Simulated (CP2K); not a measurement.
## In2Pt (Damiaoite) under changes of volume

One of the cells (21.479 Å³/atom); the others are scaled copies at fixed shape and fractional positions:

```
Pt In
1.0
     4.50003    0.00000    0.00000
     2.25001    3.89714    0.00000
     2.25001    1.29905    3.67426
Pt In
1 2
Direct
  0.00000 0.00000 0.00000
  0.75000 0.75000 0.75000
  0.25000 0.25000 0.25000
```

| Property | Result |
| --- | --- |
| Program | CP2K 2026.2 |
| Functional | PBE |
| Potentials or basis | POTENTIAL_UZH Pt GTH-PBE-q18, In GTH-PBE-q13; TZVP-MOLOPT-PBE-GTH basis |
| Density cutoff | 6123 eV |
| k mesh | 7 × 7 × 7 |
| Occupations | fermi-dirac, width 0.05 eV |
| Spin | no spin polarisation |

```csv
volume (Å³/atom),energy over the lowest point (meV/atom),pressure (GPa)
20.190,?,?
20.620,73.34,12.0
21.049,45.04,9.0
21.479,24.35,6.4
21.908,10.43,4.0
22.338,2.53,1.9
22.767,0.00,0.0
```

What does the run at 20.190 Å³/atom give?

Energy over the lowest point 110.18 meV/atom; pressure 15.4 GPa.

Worked out: A Birch-Murnaghan fit of order 3 (a polynomial in V^(-2/3)) to the other rows has its minimum at 22.77 Å³/atom, just outside them, with B0 = V·E''(V) = 94 GPa and B' = 5.2. It gives 110.28 meV/atom at 20.190 Å³/atom, against the run's 110.18, and -dE/dV = 15.5 GPa, against 15.4.

Energies are extrapolated to zero smearing.

Caveats: the basis of atomic orbitals isn't converged, which shifts pressures, moduli and gaps.

Cost: 7 timed runs behind this (PBE single point; inputs of 3 atoms) took 95 s to 1.9 min of wall time each (median 1.8 min), on one thread of Arm Neoverse V2. Launch command: `OMP_NUM_THREADS=1 cp2k.psmp -i in2pt_eos.inp -o in2pt_eos.out`. The hosts were shared with other jobs.
